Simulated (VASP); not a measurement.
# GaAgS2: relaxation of cell and atoms with PBEsol+D3

GaAgS2:

```xyz
8
Lattice="-2.8770 2.8770 5.1475 2.8770 -2.8770 5.1475 2.8770 2.8770 -5.1475" Properties=species:S:1:pos:R:3 pbc="T T T"
Ag    0.0000    2.8770    2.5737
Ag    0.0000    0.0000    0.0000
Ga    2.8770    0.0000    2.5737
Ga    0.0000    0.0000    5.1475
S     1.4385   -1.1278    3.8606
S     1.1278    1.4385    6.4344
S     1.4385    4.0048   -1.2869
S     1.7492    1.4385    1.2869
```

```
Program                : VASP 6.6.1
Task                   : relaxation of cell and atoms
Functional             : PBEsol
Dispersion             : D3
Potentials or basis    : VASP PAW PBE potentials, release 64 (Ag, Ga_d, S)
Cutoff                 : 600 eV
k mesh                 : 5 × 5 × 5
Occupations            : fermi-dirac, width 0.05 eV
Spin                   : no spin polarisation
Further INCAR settings : ALGO = Normal; EDIFF = 1e-06; IBRION = 2; EDIFFG = -0.01; NSW = 60; ISIF = 3
```

The relaxed volume is 20.33 Å³/atom. The relaxed cell is a = 6.525 Å, b = 6.525 Å, c = 6.525 Å, α = 129.18°, β = 129.18°, γ = 74.72°, the space group after relaxing (to 0.05 Å) is I-42d (No. 122) and the energy gained by relaxing is 45.5 meV/atom. The ionic steps are 10 and the pressure after relaxing is 0.0 GPa. The largest force after relaxing is 0.006 eV/Å, the band gap on the k mesh is 1.05 eV, direct and the dispersion energy per atom is -0.245 eV.

Forces in eV/Å, atoms in the order of the input:
```
Ag   0.000  0.000  0.000
Ag   0.000  0.000  0.000
Ga   0.000  0.000  0.000
Ga   0.000  0.000  0.000
S    0.000 -0.006  0.000
S    0.006  0.000  0.000
S    0.000  0.006  0.000
S   -0.006  0.000  0.000
```

The path:
| step | energy change (eV) | largest force (eV/Å) | pressure (GPa) | volume (Å³) |
| --- | --- | --- | --- | --- |
| 1 | 0.0000 | 1.1028 | -1.80 | 170.43 |
| 2 | -0.2369 | 0.7624 | -0.17 | 164.59 |
| 3 | -0.3163 | 0.2379 | 2.60 | 158.00 |
| 4 | -0.3201 | 0.3449 | 2.06 | 159.18 |
| 5 | -0.3488 | 0.1733 | -0.84 | 164.16 |
| 6 | -0.3585 | 0.0063 | -0.01 | 162.44 |
| 7 | -0.3600 | 0.0040 | -0.01 | 162.48 |
| 8 | -0.3626 | 0.0003 | -0.01 | 162.56 |
| 9 | -0.3632 | 0.0107 | 0.00 | 162.70 |
| 10 | -0.3638 | 0.0062 | -0.02 | 162.65 |

Final structure:
```
Ag Ga S
1.0
    -2.79989    2.79989    5.18684
     2.79989   -2.79989    5.18684
     2.79989    2.79989   -5.18684
Ag Ga S
2 2 4
Direct
  0.75000 0.25000 0.50000
  0.00000 0.00000 0.00000
  0.25000 0.75000 0.50000
  0.50000 0.50000 0.00000
  0.15605 0.62500 0.03105
  0.87500 0.84395 0.46895
  0.59395 0.12500 0.96895
  0.37500 0.40605 0.53105
```

Levels at points of the mesh, in eV from the valence-band top:
| k point | band 34 | band 35 | band 36 | band 37 | band 38 | band 39 |
| --- | --- | --- | --- | --- | --- | --- |
| (0.00, 0.00, 0.00) | -0.27 | -0.27 | 0.00 | 1.05 | 2.53 | 3.39 |

Wall time 14 min on 1 thread of Intel(R) Xeon(R) Platinum 8559C (Emerald Rapids) (shared host), peak memory 0.5 GiB.

Caveat: the PAW data sets were made with another functional, which shifts forces and pressure a little. PBEsol gaps usually lie below the measured ones, often by a third to a half.
